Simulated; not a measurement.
Wanted: the native input for a run.

| Item | Value |
| --- | --- |
| Task | band structure |
| Functional | PBEsol |
| Potentials or basis | all-electron LAPW, scalar-relativistic |
| Cutoff | 238 eV (chosen from the basis error) |
| Basis error allowed | 0.002 eV/atom |
| k mesh | 7 × 7 × 5 |
| Occupations | fermi-dirac, width 0.05 eV |
| Spin | no spin polarisation |

BiPd:

```
Bi Pd
1.0
     4.23000    0.00000    0.00000
    -2.11500    3.66329    0.00000
     0.00000    0.00000    5.69000
Bi Pd
2 2
Direct
  0.66667 0.33333 0.75000
  0.33333 0.66667 0.25000
  0.00000 0.00000 0.50000
  0.00000 0.00000 0.00000
```

Measurements of this composition are mostly on another form, of space group No. 4.

The input as run:

input.yaml

```yaml
crystal:
  lattice:
    - [4.23, 0.0, 0.0]
    - [-2.115, 3.663287458, 0.0]
    - [0.0, 0.0, 5.69]
  atoms:
    - { symbol: Bi, position: [0.6666666667, 0.3333333333, 0.75] }
    - { symbol: Bi, position: [0.3333333333, 0.6666666667, 0.25] }
    - { symbol: Pd, position: [0.0, 0.0, 0.5] }
    - { symbol: Pd, position: [0.0, 0.0, 0.0] }
kpoints:
  mp_grid: { grid: [7, 7, 5] }
  band_path:
    path:
      - [0.0, 0.0, 0.0]
      - [0.5, 0.0, 0.0]
      - [0.3333333333, 0.3333333333, 0.0]
      - [0.0, 0.0, 0.0]
      - [0.0, 0.0, 0.5]
      - [0.5, 0.0, 0.5]
      - [0.3333333333, 0.3333333333, 0.5]
      - [0.0, 0.0, 0.5]
    npoints: 12
scf:
  occupations: { method: fermi_dirac, width: 0.05 }
hamiltonian:
  xc: pbesol
  pseudopotentials: { kind: all_electron, lapw: { basis_error: 0.002 } }
output:
  forces: true
  stress: true
  eigenvalues: true
```

Potentials or basis: all-electron LAPW, scalar-relativistic.

Command:

```bash
$ dft run input.yaml --threads 2 --pin off --max-ram 8192MiB --backend cpu --events-out ev --progress --plain --runs-dir out
```

It gave:

```yaml
Pressure: 0.4 GPa
Band_gap_along_the_path: none (metal or under the smearing width)
```

Caveat: spin-orbit coupling is left out, which moves the levels of the heavy elements.

Run time: 61 s on 2 threads of Intel(R) Xeon(R) Processor @ 2.50GHz (Skylake/Cascade Lake), on a shared host, peak memory 0.54 GiB.
